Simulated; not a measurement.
**MgPd, one cell by several methods**

```yaml
crystal:
  lattice:
    - [3.16000, 0.00000, 0.00000]
    - [0.00000, 3.16000, 0.00000]
    - [0.00000, 0.00000, 3.16000]
  atoms:
    - { symbol: Mg, position: [0.00000, 0.00000, 0.00000] }
    - { symbol: Pd, position: [0.50000, 0.50000, 0.50000] }
```

Atom numbers follow the list: Mg1, Pd2.

The cell is COD entry 1538006, as deposited and not checked against the literature; nothing was relaxed.

Spin polarisation is left out, and whether a magnetic state lies lower isn't shown here.

All numbers are computed: DFT, r2SCAN, PAW with the program's default frozen-core files, scalar-relativistic; DFT, r2SCAN, all-electron LAPW, scalar-relativistic.

For PAW: a Γ-centred 12×12×12 k mesh, Fermi–Dirac smearing of 0.03 eV, cutoff 500 eV, no spin polarisation; the PAW files were made with PBE, and the program remakes their frozen cores for this functional. LAPW targets a basis error of 1 meV/atom. The runs share mesh, smearing and spin set-up. Plane-wave (PAW) pressures include the program's estimate of the Pulay term.

Stress and pressure are positive in compression.

Levels count from the Fermi level.

| quantity | PAW | LAPW |
| --- | --- | --- |
| pressure (GPa) | -0.62 | -0.69 |
| highest filled level at Γ (eV) | -2.200 | -2.196 |
| lowest empty level at Γ (eV) | 7.566 | 7.571 |
| highest filled level at X (eV) | -0.289 | -0.288 |
| lowest empty level at X (eV) | 8.882 | 8.905 |

PAW's pressure differs from the LAPW value by +0.06 GPa.

Cost: of two timed runs behind this (inputs of 2 atoms), the shorter took 9.9 s of wall time and the longer 18 s, on one thread of Arm Neoverse V1. Launch command: `dft run input.yaml --threads 1 --pin off --max-ram 2048MiB --backend cpu --events-out ev --progress --plain --runs-dir out`. The hosts were shared with other jobs. The program was a development build.
